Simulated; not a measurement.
**NbInS$_{2}$: what symmetry allows forces and stress to be**

```
CELL_PARAMETERS angstrom
3.38794 0.00000 0.00000
-1.69397 2.98658 -0.05783
0.00000 -0.17491 8.87548
ATOMIC_POSITIONS crystal
Nb 0.66882 0.33765 0.50225
In 0.34228 0.68456 0.00303
S 0.33488 0.66976 0.68141
S 0.32069 0.64137 0.31331
```

All numbers below come from an electronic-structure code, DFT PBE, scalar-relativistic, plane waves, PAW.

Plane waves to 420 eV, a k mesh through Γ of 12×12×4 on the computed 4-atom cell and Gaussian smearing (0.10 eV); no spin polarisation.

This distorted cell has space group Cm, with 2 operations.

Q: Without a calculation: in which directions can each atom feel a force?

A: A force must be left unchanged by every operation that keeps its atom in place, so it lies in the space that those operations leave fixed. Atoms that the group maps onto each other feel forces of one size.
| atom | site symmetry | operations at the site | equivalent to atom | allowed force (Cartesian) |
| --- | --- | --- | --- | --- |
| Nb1 | m | 2 | 1 | in the plane normal to (1.00, 0.00, 0.00) |
| In2 | m | 2 | 2 | in the plane normal to (1.00, 0.00, 0.00) |
| S3 | m | 2 | 3 | in the plane normal to (1.00, 0.00, 0.00) |
| S4 | m | 2 | 4 | in the plane normal to (1.00, 0.00, 0.00) |

That leaves 8 independent force components of 12, tied by 2 conditions that the forces sum to zero, so 6 remain. A relaxation in this cell that keeps the symmetry moves the atoms in these directions alone.

Q: And the stress tensor?

A: It must be invariant under the point group, which leaves 4 independent components: xz, xy vanish.

Q: Do the computed values obey this?

A: Yes. Forces (eV/Å):
```
Nb1  0.000 -0.594 -0.775
In2  0.000  0.006 -0.108
S3   0.000  0.389 -0.917
S4   0.000  0.198  1.800
```

Stress (GPa, compression positive, xx yy zz yz xz xy): -4.82 -6.93 -6.00 0.89 0.00 0.00. The program imposes the same operations on density, forces and stress, so this confirms the analysis and is no independent test of the calculation.

Run time: the PBE single point behind this (4 atoms in its input) took 72 s of wall time on one thread (processor not recorded). The command was `dft run input.yaml --threads 1 --pin off --max-ram 1331MiB --backend cpu --events-out ev --progress --plain --runs-dir out`. The program was a development build.
